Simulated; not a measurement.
Ti3Nb:

```
CELL_PARAMETERS angstrom
4.13343 0.00000 0.00000
0.00000 4.13343 0.00000
0.00000 0.00000 4.13343
ATOMIC_POSITIONS crystal
Nb 0.00000 0.00000 0.00000
Ti 0.50000 0.50000 0.00000
Ti 0.50000 0.00000 0.50000
Ti 0.00000 0.50000 0.50000
```

The cell comes from a database or a generator and needn't be the stable form of this composition.

| Item | Value |
| --- | --- |
| Program | unnamed code |
| Task | relaxation of cell and atoms |
| Functional | LDA |
| Potentials or basis | built-in PAW |
| Cutoff | 420 eV (not typed: the program's choice for these potentials) |
| k mesh | 7 × 7 × 7 |
| Occupations | fermi-dirac, width 0.05 eV |
| Spin | no spin polarisation |

At the start: volume 17.66 Å³/atom.

Problem. Where does the relaxation end?

Solution. It ends after 5 steps and the volume is 16.36 Å³/atom (-7.4 %); space group Pm-3m (No. 221, to 0.05 Å).

Step by step:
```
step  energy change (eV)  largest force (eV/Å)  volume (Å³)
   1              0.0000                0.0000        70.62
   2             -0.1577                0.0000        65.90
   3             -0.1593                0.0000        65.38
   4             -0.1593                0.0000        65.43
   5             -0.1587                0.0000        65.43
```

Final structure:
```
Nb Ti
1.0
     4.02949    0.00000    0.00000
     0.00000    4.02949    0.00000
     0.00000    0.00000    4.02949
Nb Ti
1 3
Direct
  0.00000 0.00000 0.00000
  0.50000 0.50000 0.00000
  0.50000 0.00000 0.50000
  0.00000 0.50000 0.50000
```

Caveat: the plane-wave basis is chosen anew once the cell has moved, so the energies of steps on either side of that aren't comparable; the PAW data sets come from PBE, with cores solved anew for the run's functional, which leaves a small shift of forces and pressure.

The LDA cell relaxation behind this (4 atoms in its input) took 8.9 s of wall time on 2 threads of Arm Neoverse V1, with a peak memory of 0.33 GiB. The command was `dft run input.yaml --threads 2 --pin off --max-ram 5632MiB --backend cpu --events-out ev --progress --plain --runs-dir out`. The host was shared, and the program was a development build.
